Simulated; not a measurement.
SbAs under changes of volume

One of the cells (26.599 Å³/atom); the others are scaled copies at fixed shape and fractional positions:

```
CELL_PARAMETERS angstrom
2.03271 1.17359 3.71659
-2.03271 1.17359 3.71659
0.00000 -2.34718 3.71659
ATOMIC_POSITIONS crystal
Sb 0.77090 0.77090 0.77090
As 0.22910 0.22910 0.22910
```

The cell is a database's computed one.

* Program: an electronic-structure code
* Functional: PBE
* Potentials or basis: PseudoDojo stringent (PBE files)
* Cutoff: 1415 eV
* Density cutoff: 5660 eV
* k mesh: 8 × 8 × 8
* Occupations: fermi-dirac, width 0.05 eV
* Spin: no spin polarisation

```csv
volume (Å³/atom),energy over the lowest point (meV/atom),pressure (GPa),largest force (eV/Å)
25.003,?,?,?
25.535,19.40,4.1,0.429
26.067,8.37,2.6,0.292
26.599,2.05,1.2,0.166
27.131,0.00,0.0,0.049
27.663,1.78,-1.1,0.061
28.194,7.01,-2.1,0.163
```

Task: What does the run at 25.003 Å³/atom give?

Result: Energy over the lowest point 35.65 meV/atom; pressure 5.7 GPa; largest force 0.579 eV/Å.

Worked out: A Birch-Murnaghan fit of order 3 (a polynomial in V^(-2/3)) to the other rows has its minimum at 27.14 Å³/atom with B0 = V·E''(V) = 59 GPa and B' = 4.3 at fixed shape and positions, which overstates the stiffness. It gives 35.68 meV/atom at 25.003 Å³/atom, against the run's 35.65, and -dE/dV = 5.7 GPa, against 5.7.

Energies are extrapolated to zero smearing.

Time and hardware: 7 timed runs behind this (PBE single point; inputs of 2 atoms) needed 14 to 24 s of wall time each (median 16 s), on 2 threads of Arm Neoverse V2. Launch command: `dft run input.yaml --threads 2 --pin off --max-ram 5120MiB --backend cpu --events-out ev --progress --plain --runs-dir out`. The hosts were shared, and the program was a development build.
